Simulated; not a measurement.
Crystal: MoPt.

```
CELL_PARAMETERS angstrom
2.82147 0.00000 0.00000
-1.41074 2.44347 0.00000
0.00000 0.00000 4.52709
ATOMIC_POSITIONS crystal
Pt 0.33333 0.66667 0.50000
Mo 0.66667 0.33333 0.00000
```

The cell comes from a database or a generator and needn't be the stable form of this composition.

Base run:

| Property | Result |
| --- | --- |
| Program | unnamed code |
| Functional | LDA |
| Potentials or basis | all-electron LAPW, scalar-relativistic |
| Cutoff | 259 eV (chosen from the basis error) |
| Basis error allowed | 0.001 eV/atom |
| k mesh | 11 × 11 × 6 |
| Occupations | fermi-dirac, width 0.05 eV |
| Spin | no spin polarisation |

Its results: pressure -15.7 GPa.

The run is repeated on the same cell with these changes: functional from LDA to r2SCAN. What comes out?

Pressure -6.5 GPa.

Wall time of the runs with 2 atoms in the input: LDA band structure, 64 s; r2SCAN band structure, 75 s. They ran on one thread of Arm Neoverse V1. Each time covers all that its run computed. The hosts were shared, and the program was a development build.
